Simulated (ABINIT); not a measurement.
# ScS (Fm-3m) in ABINIT: notebook

The runs below take ScS through single point, with HSE06.

Program: ABINIT 10.8.3 (patched build). These are calculated values, not measurements. Logs are shortened: lines on timing, memory, paths and dates and some standing lists are left out, and cuts for length are marked. The log counts tension as positive stress, the text compression.

**1. The crystal as given**

The structure is cubic, space group Fm-3m (No. 225). The conventional cell has a = 5.166 Å, b = 5.166 Å, c = 5.166 Å, α = 90.00°, β = 90.00°, γ = 90.00°. Sc (site symmetry m-3m) has 6 S at 2.58 Å as nearest neighbours. S (site symmetry m-3m) is surrounded by 6 Sc at 2.58 Å.

**2. Single point, HSE06**

File run.abi:

```
pp_dirpath "./"
pseudos "21_Sc_11_2.4_2.5_pbe_n_v1.0.psp8, 16_S_6_1.8_1.9_pbe_n_v1.0.psp8"

acell 3*1.0
rprim
     0.0000000000     4.8811625799     4.8811625799
     4.8811625799     0.0000000000     4.8811625799
     4.8811625799     4.8811625799     0.0000000000
ntypat 2
znucl 21 16
natom 2
typat 1 2
xcart
     4.8811625799     4.8811625799     4.8811625799
     0.0000000000     0.0000000000     0.0000000000

ecut 489.804952 eV

kptopt 1
ngkpt 6 6 6
nshiftk 1
shiftk 0.0 0.0 0.0

ixc -428
fockdownsampling 2 2 2
hyb_mixing_sr 0.25

nband 13
occopt 3
tsmear 0.00183747

nstep 60
toldfe 1.0e-7

iomode 3
prtwf 0
prtden 0
prteig 0
prtebands 0
enunit 2
```

Potentials or basis: SPMS NC PBE v1.0.

Command:

```sh
$ mpirun --bind-to none -np 4 abinit run.abi > log 2>&1
```

run.abo:

```text
.Version 10.8.3 of ABINIT
 Symmetries : space group Fm -3 m (#225); Bravais cF (face-center cubic)
================================================================================
 Values of the parameters that define the memory need of the present run
     intxc =       0    ionmov =       0      iscf =       7    lmnmax =       6
     lnmax =       6     mgfft =      30  mpssoang =       3    mqgrid =    3001
     natom =       2  nloc_mem =       1    nspden =       1   nspinor =       1
    nsppol =       1      nsym =      48    n1xccc =    2501    ntypat =       2
    occopt =       3   xclevel =       2
       mpw =         869          nfft =       27000          nkpt =          16
================================================================================
================================================================================

--------------------------------------------------------------------------------
------------- Echo of variables that govern the present computation ------------
--------------------------------------------------------------------------------
 -outvars: echo values of preprocessed input variables --------
            acell      1.0000000000E+00  1.0000000000E+00  1.0000000000E+00 Bohr
              amu      4.49559100E+01  3.20660000E+01
             ecut      1.80000000E+01 Hartree
           enunit           2
 fockdownsampling           2       2       2
   hyb_mixing_sr       2.5000000000E-01
              ixc        -428
         kptrlatt        6    0    0      0    6    0      0    0    6
          kptrlen      4.14180379E+01
            natom           2
            nband          13
          nbandhf          13
            ngfft          30      30      30
             nkpt          16
           nkpthf          27
            nstep          60
             nsym          48
           ntypat           2
           occopt           3
        optforces           0
        optstress           0
           prtden           0
        prtebands           0
           prteig           0
            prtwf           0
            rprim      0.0000000000E+00  4.8811625799E+00  4.8811625799E+00
                       4.8811625799E+00  0.0000000000E+00  4.8811625799E+00
                       4.8811625799E+00  4.8811625799E+00  0.0000000000E+00
          spgroup         225
           toldfe      1.00000000E-07 Hartree
           tsmear      1.83747000E-03 Hartree
            typat      1  2
          usefock           1
           xangst      2.5829999982E+00  2.5829999982E+00  2.5829999982E+00
                       0.0000000000E+00  0.0000000000E+00  0.0000000000E+00
            xcart      4.8811625799E+00  4.8811625799E+00  4.8811625799E+00
                       0.0000000000E+00  0.0000000000E+00  0.0000000000E+00
             xred      5.0000000000E-01  5.0000000000E-01  5.0000000000E-01
                       0.0000000000E+00  0.0000000000E+00  0.0000000000E+00
            znucl       21.00000   16.00000

================================================================================

 chkinp: Checking input parameters for consistency.

================================================================================
== DATASET  1 ==================================================================

--- !DatasetInfo
iteration_state: {dtset: 1, }
dimensions: {natom: 2, nkpt: 16, mband: 13, nsppol: 1, nspinor: 1, nspden: 1, mpw: 869, }
cutoff_energies: {ecut:  18.0, pawecutdg:  -1.0, }
electrons: {nelect:   1.70000000E+01, charge:   0.00000000E+00, occopt:   3.00000000E+00, tsmear:   1.83747000E-03, }
meta: {optdriver: 0, ionmov: 0, optcell: 0, iscf: 7, paral_kgb: 0, }
...

 Real(R)+Recip(G) space primitive vectors, cartesian coordinates (Bohr,Bohr^-1):
 R(1)=  0.0000000  4.8811626  4.8811626  G(1)= -0.1024346  0.1024346  0.1024346
 R(2)=  4.8811626  0.0000000  4.8811626  G(2)=  0.1024346 -0.1024346  0.1024346
 R(3)=  4.8811626  4.8811626  0.0000000  G(3)=  0.1024346  0.1024346 -0.1024346
 Unit cell volume ucvol=  2.3259470E+02 bohr^3
 Angles (23,13,12)=  6.00000000E+01  6.00000000E+01  6.00000000E+01 degrees

 getcut: wavevector=  0.0000  0.0000  0.0000  ngfft=  30  30  30
         ecut(hartree)=     18.000   => boxcut(ratio)=   2.27805

 getcut : COMMENT -
  Note that boxcut > 2.2 ; recall that boxcut=Gcut(box)/Gcut(sphere) = 2
  is sufficient for exact treatment of convolution.
  Such a large boxcut is a waste : you could raise ecut
  e.g. ecut=   23.352843 Hartrees makes boxcut=2

--- Pseudopotential description ------------------------------------------------
- pspini: atom type   1  psp file is ./21_Sc_11_2.4_2.5_pbe_n_v1.0.psp8
    8   11    2    4       600   0.00000      pspcod,pspxc,lmax,lloc,mmax,r2well
    5.99000000000000    5.00000000000000    0.00000000000000   rchrg,fchrg,qchrg
     nproj     2     2     2
     extension_switch     1

- pspini: atom type   2  psp file is ./16_S_6_1.8_1.9_pbe_n_v1.0.psp8
    8   11    2    4       600   0.00000      pspcod,pspxc,lmax,lloc,mmax,r2well
    5.99000000000000    6.00000000000000    0.00000000000000   rchrg,fchrg,qchrg
     nproj     2     2     2
     extension_switch     1

   3.50766432E+02                                ecore*ucvol(ha*bohr**3)
--------------------------------------------------------------------------------

================================================================================

--- !BeginCycle
iteration_state: {dtset: 1, }
solver: {iscf: 7, nstep: 60, nline: 4, wfoptalg: 0, }
tolerances: {toldfe: 1.00E-07, }
...

     iter   Etot(hartree)      deltaE(h)  residm     vres2
 ETOT  1  -57.772394151793    -5.777E+01 8.856E-02 1.169E+02
 ETOT  2  -59.327965441622    -1.556E+00 1.429E-02 6.204E+01
 ETOT  3  -59.344918726705    -1.695E-02 4.326E-03 1.065E+01
 ETOT  4  -59.348871099612    -3.952E-03 1.106E-03 2.543E-01
 ETOT  5  -59.349389119812    -5.180E-04 8.405E-04 1.323E-01
 ETOT  6  -59.349570849006    -1.817E-04 5.050E-04 1.021E-02
 ETOT  7  -59.349551042678     1.981E-05 7.127E-04 7.563E-04
 ETOT  8  -59.349550321653     7.210E-07 3.573E-04 1.443E-05
 ETOT  9  -59.349547621521     2.700E-06 3.776E-04 3.455E-05
 ETOT 10  -59.349547586382     3.514E-08 1.575E-04 8.151E-06
 ETOT 11  -59.349547555521     3.086E-08 1.493E-04 3.568E-07

 At SCF step   11, etot is converged :
  for the second time, diff in etot=  3.086E-08 < toldfe=  1.000E-07

--- !ResultsGS
iteration_state: {dtset: 1, }
comment   : Summary of ground state results
lattice_vectors:
- [  0.0000000,   4.8811626,   4.8811626, ]
- [  4.8811626,   0.0000000,   4.8811626, ]
- [  4.8811626,   4.8811626,   0.0000000, ]
lattice_lengths: [   6.90301,    6.90301,    6.90301, ]
lattice_angles: [ 60.000,  60.000,  60.000, ] # degrees, (23, 13, 12)
lattice_volume:   2.3259470E+02
convergence: {deltae:  3.086E-08, res2:  3.568E-07, residm:  1.493E-04, diffor:  0.000E+00, }
etotal    :  -5.93495476E+01
entropy   :   0.00000000E+00
fermie    :   3.89265400E-01
cartesian_stress_tensor: null
pressure_GPa: null
xred      :
- [  5.0000E-01,   5.0000E-01,   5.0000E-01, Sc]
- [  0.0000E+00,   0.0000E+00,   0.0000E+00,  S]
cartesian_forces: null
force_length_stats: {min: null, max: null, mean: null, }
...

 Integrated electronic density in atomic spheres:
 ------------------------------------------------
 Atom  Sphere_radius  Integrated_density
    1        2.00000          8.45571717
    2        2.00000          4.05977682
================================================================================

 ----iterations are completed or convergence reached----

 Mean square residual over all n,k,spin=   10.059E-07; max=  14.927E-05
 reduced coordinates (array xred) for    2 atoms
       0.500000000000      0.500000000000      0.500000000000
       0.000000000000      0.000000000000      0.000000000000

 cartesian coordinates (angstrom) at end:
    1      2.58299999824324     2.58299999824324     2.58299999824324
    2      0.00000000000000     0.00000000000000     0.00000000000000
 length scales=  1.000000000000  1.000000000000  1.000000000000 bohr
              =  0.529177210544  0.529177210544  0.529177210544 angstroms
 Fermi (or HOMO) energy (hartree) =   0.38927   Average Vxc (hartree)=  -0.33398
 Eigenvalues (hartree) for nkpt=  16  k points:
 kpt#   1, nband= 13, wtk=  0.00463, kpt=  0.0000  0.0000  0.0000 (reduced coord)
  -1.63908   -0.78766   -0.78766   -0.78766   -0.26887    0.24127    0.24127    0.24127
   0.37136    0.37137    0.37137    0.40158    0.40158
      occupation numbers for kpt#   1
   2.00000    2.00000    2.00000    2.00000    2.00000    2.00000    2.00000    2.00000
   1.99988    1.99988    1.99988    0.00245    0.00245
 prteigrs : prtvol=0 or 1, do not print more k-points.

 Fermi (or HOMO) energy (eV) =  10.59245   Average Vxc (eV)=  -9.08796
 Eigenvalues (   eV  ) for nkpt=  16  k points:
 kpt#   1, nband= 13, wtk=  0.00463, kpt=  0.0000  0.0000  0.0000 (reduced coord)
 -44.60157  -21.43331  -21.43331  -21.43330   -7.31642    6.56517    6.56517    6.56517
  10.10536   10.10536   10.10536   10.92761   10.92761
 prteigrs : prtvol=0 or 1, do not print more k-points.

--- !EnergyTerms
iteration_state     : {dtset: 1, }
comment             : Components of total free energy in Hartree
kinetic             :  2.06179677159505E+01
hartree             :  1.05300431317770E+01
xc                  : -9.62133495589500E+00
Ewald energy        : -4.42347531094438E+01
psp_core            :  1.50805857190257E+00
local_psp           : -4.17666471667917E+01
non_local_psp+x     :  3.61733887647763E+00
internal            : -5.93493269360228E+01
'-kT*entropy'       : -2.20619498174544E-04
total_energy        : -5.93495475555210E+01
...

--- !EnergyTermsDC
iteration_state     : {dtset: 1, }
comment             : '"Double-counting" decomposition of free energy'
band_energy         : -7.22213440549346E+00
Ewald energy        : -4.42347531094438E+01
psp_core            :  1.50805857190257E+00
xc_dc               : -9.40059329200004E+00
internal            : -5.93494222350347E+01
'-kT*entropy'       : -2.20619498174544E-04
total_energy_dc     : -5.93496428545329E+01
...

== END DATASET(S) ==============================================================
================================================================================

 -outvars: echo values of variables after computation  --------
            acell      1.0000000000E+00  1.0000000000E+00  1.0000000000E+00 Bohr
           etotal     -5.9349547556E+01
            fcart      9.9999999999E+99  9.9999999999E+99  9.9999999999E+99
                       9.9999999999E+99  9.9999999999E+99  9.9999999999E+99
            rprim      0.0000000000E+00  4.8811625799E+00  4.8811625799E+00
                       4.8811625799E+00  0.0000000000E+00  4.8811625799E+00
                       4.8811625799E+00  4.8811625799E+00  0.0000000000E+00
           strten      9.9999999999E+99  9.9999999999E+99  9.9999999999E+99
                       9.9999999999E+99  9.9999999999E+99  9.9999999999E+99
           xangst      2.5829999982E+00  2.5829999982E+00  2.5829999982E+00
                       0.0000000000E+00  0.0000000000E+00  0.0000000000E+00
             xred      5.0000000000E-01  5.0000000000E-01  5.0000000000E-01
                       0.0000000000E+00  0.0000000000E+00  0.0000000000E+00
 Calculation completed.
```

Wall time 2.3 min (4 MPI ranks of Arm Neoverse V1, shared host); peak memory 0.24 GiB.

Results:

| Quantity | Value |
| --- | --- |
| Free energy | -1614.9835 eV |
| Band gap on the k mesh | none (metal or under the smearing width) |
| Valence electrons inside the program's atomic spheres | Sc 8.46; S 4.06 |

Caveat: exact exchange is summed on a coarse mesh, which widens gaps by tenths of an eV; the cutoff is too short for stress, so the log's stress isn't used; Libxc's HSE differs a little from that of other programs; the potentials were made for another functional, which shifts forces and pressure.

**3. Single point, HSE06**

run.abi, as its differences from that of step 2:

```diff
@@ -25,3 +25,3 @@
 fockdownsampling 2 2 2
-hyb_mixing_sr 0.25
+hyb_mixing_sr 0.05
```

Potentials or basis: SPMS NC PBE v1.0.

Command:

```sh
$ mpirun --bind-to none -np 4 abinit run.abi > log 2>&1
```

It took 2 min on 4 MPI ranks of Arm Neoverse V1, shared host; peak memory 0.24 GiB.

It converged, with:

```
Free energy                                           : -1615.2616 eV
Band gap on the k mesh                                : none (metal or under the smearing width)
Valence electrons inside the program's atomic spheres : Sc 8.51; S 4.05
```

Levels at points of the mesh, in eV from the Fermi level:
| k point | band 5 | band 6 | band 7 | band 8 | band 9 | band 10 | band 11 | band 12 |
| --- | --- | --- | --- | --- | --- | --- | --- | --- |
| (0.00, 0.00, 0.00) | -16.09 | -3.22 | -3.22 | -3.22 | -0.39 | -0.39 | -0.39 | 0.17 |
| (0.50, 0.00, 0.00) | -14.63 | -7.86 | -5.28 | -5.28 | 1.80 | 1.80 | 2.06 | 2.36 |
| (0.50, 0.50, 0.00) | -14.92 | -6.70 | -4.49 | -4.49 | -2.31 | 1.06 | 2.35 | 2.36 |

Caveat: exact exchange is summed on a coarse mesh, which widens gaps by tenths of an eV; the cutoff is too short for stress, so the log's stress isn't used; Libxc's HSE differs a little from that of other programs; the potentials were made for another functional, which shifts forces and pressure.
